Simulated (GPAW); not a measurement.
# Sr3SnO (Pm-3m) in GPAW: further runs, part 2 of 2

GPAW 26.7.0. Earlier steps stand in the parts before.

## Step 5: Band structure, vdW-DF, spin-orbit coupling, no magnetisation

run.py

```python
import numpy as np
from ase.dft.bandgap import bandgap
from ase.io import write
from ase.spacegroup import crystal
from gpaw import GPAW, PW
from gpaw.spinorbit import soc_eigenstates

# Sn 1a
# Sr 3c
# O 1b
atoms = crystal(['Sn', 'Sr', 'O'],
                basis=[[0.0, 0.0, 0.0],
                       [0.5, 0.5, 0.0],
                       [0.5, 0.5, 0.5]],
                spacegroup=221, setting=1,  # Pm-3m
                cellpar=[5.12, 5.12, 5.12, 90.0, 90.0, 90.0],
                primitive_cell=True)

calc = GPAW(mode=PW(800),
            xc={'name': 'vdW-DF', 'backend': 'libvdwxc'},
            kpts={'size': (4, 4, 4), 'gamma': True},
            occupations={'name': 'fermi-dirac', 'width': 0.05},
            nbands=41,
            convergence={'density': 1e-05, 'energy': 1e-05},
            maxiter=150,
            txt='gpaw.txt')
atoms.calc = calc
energy = atoms.get_potential_energy()
forces = atoms.get_forces()
calc.write('gs.gpw')
write('result.traj', atoms)
print(f'Energy: {energy:.6f} eV')
print('Forces (eV/A):')
print(forces.round(4))
print('Fermi level:', round(calc.get_fermi_level(), 4), 'eV')
print(f'Gap: {bandgap(calc)[0]:.4f} eV, direct: {bandgap(calc, direct=True)[0]:.4f} eV')

path = atoms.cell.bandpath('GXMGRX,MR', npoints=60, eps=1e-4)
bs_calc = calc.fixed_density(kpts=path, symmetry='off', nbands=66,
                             convergence={'bands': 'CBM+6.0', 'eigenstates': 1e-6}, txt='bands.txt')
bs = bs_calc.band_structure()
bs.write('bs.json')
print(f'Gap on the path: {bandgap(bs_calc)[0]:.4f} eV')

soc = soc_eigenstates(bs_calc, theta=90, phi=45)
np.savetxt('soc_bands.dat', soc.eigenvalues(), fmt='%.4f')
mesh = soc_eigenstates('gs.gpw', theta=90, phi=45)
np.savetxt('soc_mesh.dat', mesh.eigenvalues(), fmt='%.4f')
print('Fermi level with spin-orbit coupling:', round(mesh.fermi_level, 4), 'eV')
```

Potentials or basis: GPAW PAW data sets (gpaw-data 1.2.1), pw.

The run is started by

```
$ OMP_NUM_THREADS=1 python run.py
```

gpaw.txt:

```text
__  _  _
 | _ |_)|_||  |
 |__||  | ||/\| - 26.7.0

Input parameters:
  mode=PW(ecut=800.0),
  convergence={'density': 1e-05, 'energy': 1e-05},
  kpts=MonkhorstPack(size=(4, 4, 4), gamma=True),
  maxiter=150,
  nbands=41,
  occupations=Occupations(name='fermi-dirac', width=0.05),
  xc=XC(name='vdW-DF', backend='libvdwxc')

Diagonalizing LCAO Hamiltonian
Converting LCAO to pw mode
    .------------.
   /|            |
  / |            |
 *  |            |
 |  |            |
 | Sr    O       |
 |  .--Sr--------.
 | /     Sr     /
 |/            /
 Sn-----------*

Atoms  # Å, Bohr magnetons
|   | symbol |        x |        y |        z |    initial magnetic moments |
|---|--------|----------|----------|----------|-----------------------------|
| 0 |     Sn | 0.000000 | 0.000000 | 0.000000 | ( 0.0000,  0.0000,  0.0000) |
| 1 |     Sr | 2.560000 | 2.560000 | 0.000000 | ( 0.0000,  0.0000,  0.0000) |
| 2 |     Sr | 0.000000 | 2.560000 | 2.560000 | ( 0.0000,  0.0000,  0.0000) |
[... 230 lines left out ...]
|iter:   8| | -209.234720c| -5.85 | -3.43 |
|iter:   9| | -209.234727c| -6.79 | -3.97 |
|iter:  10| | -209.234728c| -7.91c| -4.60 |
|iter:  11| | -209.234727c| -7.74c| -5.20c|

Converged in 11 steps
Energy contributions relative to reference atoms: (reference = -429564.889552)

Energy contributions:
  Kinetic:          40.438163
  Coulomb:         -29.080354
  Zero:             -1.098823
  External:          0.000000
  Xc:             -219.491618
  Entropy:          -0.004191
  Spinorbit:         0.000000
  ----------------------------
  Free energy:    -209.236823
  Extrapolated:   -209.234727

dipole moment: (-37.305557, -37.305557, -37.305557)  # |e|*Ang

Fermi level: 6.895
Eigenvalues  # (at kpt = [0.000, 0.000, 0.000])
| band index |      eig [eV] | occ [0-2] |
|------------|---------------|-----------|
|          0 |       -29.217 |     2.000 |
|        ... |               |           |
|         16 |       -11.008 |     2.000 |
|         17 |       -11.008 |     2.000 |
|         18 |        -0.340 |     2.000 |
|         19 |         3.281 |     2.000 |
|         20 |         3.281 |     2.000 |
|         21 |         3.281 |     2.000 |
[... 8 lines left out ...]
|         30 |         8.471 |     0.000 |
|         31 |        10.833 |     0.000 |
|        ... |               |           |
|         40 |        14.814 |     0.000 |

No gap
No difference between direct/indirect transitions

Forces  # eV/Ang
|        x |        y |        z |
|----------|----------|----------|
|  0.00000 |  0.00000 |  0.00000 |  # Sn   0
|  0.00000 |  0.00000 |  0.00000 |  # Sr   1
|  0.00000 |  0.00000 |  0.00000 |  # Sr   2
|  0.00000 |  0.00000 |  0.00000 |  # Sr   3
| -0.00000 | -0.00000 | -0.00000 |  # O    4

# Writing to gs.gpw (mode='')
```

stdout:

```text
Energy: -209.234727 eV
Forces (eV/A):
[[ 0.  0.  0.]
 [ 0.  0.  0.]
 [ 0.  0.  0.]
 [ 0.  0.  0.]
 [-0. -0. -0.]]
Fermi level: 6.8952 eV
Gap: 0.0000 eV, direct: 0.0000 eV
Gap on the path: 0.0000 eV
Fermi level with spin-orbit coupling: 6.9215 eV
```

Results:

- Free energy: -209.2368 eV
- Band gap on the k mesh: 0.28 eV, direct
- Band gap along the path: 0.10 eV, direct

Levels at the corners of the path, in eV from the valence-band top:
```tsv
point	band 48	band 49	band 50	band 51	band 52	band 53
Γ	-0.04	-0.04	-0.04	0.23	0.23	0.23
X	-0.93	-0.70	-0.70	1.22	1.22	1.26
M	-1.89	-1.11	-1.11	1.77	1.77	2.32
Γ	-0.04	-0.04	-0.04	0.23	0.23	0.23
R	-0.96	-0.96	-0.96	0.98	0.98	1.00
X	-0.93	-0.70	-0.70	1.22	1.22	1.26
M	-1.89	-1.11	-1.11	1.77	1.77	2.32
R	-0.96	-0.96	-0.96	0.98	0.98	1.00
```

Caveat: spin-orbit coupling was added after a scalar SCF, so levels and gaps hold it while energy, forces, pressure and moments don't; this program's spin-orbit splittings come out too wide for heavy elements; the PAW data sets were made with another functional, which shifts forces and pressure a little; the mesh misses the band edges, which the band path finds closer together.

## Step 6: Overview

```csv
task,level,potentials or basis,spin,older calculator (legacy_gpaw),band path,band points,spin axis theta (degrees),spin axis phi (degrees),gap on the mesh (eV)
band structure,optB88-vdW,"GPAW PAW data sets (gpaw-data 1.2.1), pw","SOC, no magnetisation",yes,"GXMGRX,MR",80,0,0,-
band structure,GLLB-SC,"the program's PAW data sets (release 1.2.1) made for this functional, pw",off,-,"GXMGRX,MR",60,-,-,0.34
equation of state,BP86,"PAW data sets generated in the run's folder for this functional, pw",off,-,-,-,-,-,-
band structure,vdW-DF,"GPAW PAW data sets (gpaw-data 1.2.1), pw","SOC, no magnetisation",-,"GXMGRX,MR",60,90,45,0.28
```

Alike in all rows: cell as given; k mesh 4 × 4 × 4; cutoff (eV) 800; smearing fermi-dirac 0.05 eV.

Caveats: spin-orbit coupling was added after a scalar SCF, so levels and gaps hold it while energy, forces, pressure and moments don't (some runs); this program's spin-orbit splittings come out too wide for heavy elements (some runs); the PAW data sets were made with another functional, which shifts forces and pressure a little (some runs); the GLLB-SC gap is the Kohn-Sham gap of the path plus the derivative discontinuity (some runs); a model potential gives levels but no total energy (some runs); spin-orbit coupling is left out, which moves the levels of the heavy elements (some runs); the mesh misses the band edges, which the band path finds closer together (some runs).

Absolute energies hang on the potentials; compare differences alone.
